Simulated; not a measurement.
**AlP: where the heat goes in a short trajectory**

All numbers below come from DFT PBE, scalar-relativistic, plane waves, PAW. Settings: plane waves to 420 eV, k-mesh 2×2×2 (shifted by 0.5, 0.5, 0.5 steps), Fermi–Dirac smearing 0.1 eV. The mesh is coarse. No spin polarisation.


```xyz
16
Lattice="1.9572 -3.3899 -6.4249 1.9572 -3.3899 6.4249 -7.8286 0.0000 0.0000" Properties=species:S:1:pos:R:3 pbc="T T T"
Al   -1.9572   -1.1300    0.0004
Al    0.0000   -4.5199    0.0004
Al   -5.8715   -1.1300    0.0004
Al   -3.9143   -4.5199    0.0004
Al    0.0000   -2.2599    3.2129
Al    0.0000   -2.2599   -3.2120
Al   -3.9143   -2.2599    3.2129
Al   -3.9143   -2.2599   -3.2120
P     0.0000   -4.5199   -4.0160
P     0.0000   -4.5199    2.4089
P    -3.9143   -4.5199   -4.0160
P    -3.9143   -4.5199    2.4089
P     1.9572   -5.6498   -0.8036
P     0.0000   -2.2599   -0.8036
P    -1.9572   -5.6498   -0.8036
P    -3.9143   -2.2599   -0.8036
```

| t (fs) | T (K) | kinetic energy (meV/atom) | potential energy over the first frame (meV/atom) | P with the kinetic part (GPa) |
| --- | --- | --- | --- | --- |
| 0.0 | 1200 | 145.4 | 0.0 | -0.92 |
| 12.0 | 725 | 87.9 | 58.2 | -0.60 |
| 24.0 | 412 | 49.9 | 96.4 | -0.77 |
| 36.0 | 708 | 85.8 | 60.0 | -1.59 |
| 48.0 | 684 | 82.9 | 62.9 | -1.85 |
| 60.0 | 311 | 37.7 | 108.5 | -1.74 |
| 72.0 | 197 | 23.8 | 122.5 | -1.93 |
| 84.0 | 519 | 62.9 | 83.0 | -2.24 |
| 96.0 | 616 | 74.6 | 71.2 | -1.79 |
| 108.0 | 497 | 60.2 | 86.0 | -1.09 |
| 120.0 | 672 | 81.4 | 64.6 | -1.05 |
| 132.0 | 801 | 97.1 | 48.8 | -1.01 |
| 144.0 | 725 | 87.9 | 58.1 | -0.69 |
| 156.0 | 671 | 81.3 | 64.8 | -0.61 |
| 168.0 | 738 | 89.4 | 56.5 | -1.01 |
| 180.0 | 647 | 78.4 | 67.5 | -1.26 |
| 192.0 | 410 | 49.7 | 96.5 | -1.10 |

T counts 3N − 3 degrees of freedom. Means over every step of the second half, not only the rows shown: T = 640 K, kinetic energy 77.6 meV/atom, potential energy 68.4 meV/atom, P = -1.01 GPa.

Problem. Does the potential energy follow equipartition for harmonic vibrations?

Solution. In a harmonic crystal each vibration holds as much potential as kinetic energy on average, here 77.6 meV/atom. The run has 68.4, a ratio of 0.88. That is near one, as for a crystal vibrating about its sites. At constant energy a start from the lattice sites hands about half of the kinetic energy to the potential, so T should settle near 600 K. So short a run gives a rough mean.

Problem. Split the rise of pressure into the kinetic part and the rest. Can a thermal Grüneisen parameter be estimated?

Solution. The program counts the kinetic part as N k_B T/V = 0.41 GPa. The pressure lies 0.69 GPa over the static one in all, so the forces add 0.27 GPa. For a harmonic mode with ω ∝ V^(−γ) and an amplitude that scales with the cell, the forces add (2γ − 2/3)U/V, which needs no equipartition; when U equals the kinetic energy K, this and the kinetic part 2K/(3V) sum to the Mie–Grüneisen γE_th/V. With U = N × 68.4 meV, γ = 1/3 + V ΔP_forces/(2U) = 0.60, for harmonic vibrations a mean over the modes weighted by their potential energy, for uniform scaling of the cell (in a layered or otherwise anisotropic crystal this differs from γ under hydrostatic pressure). Most solids fall between 1 and 3, and tetrahedral, framework and layered ones often lower; anharmonic motion and pressure swings in a cell of 16 atoms make this value uncertain by tenths or more.

Wall times with 16 atoms in the input: PBE single point, 1.4 s; PBE dynamics run, 65 s. They ran on 4 threads (processor not recorded). Launch command: `dft run input.yaml --threads 4 --pin off --max-ram 5120MiB --backend cpu --events-out ev --progress --plain --runs-dir out`. The times give a sense of scale, and aren't a controlled comparison. The program was a development build.
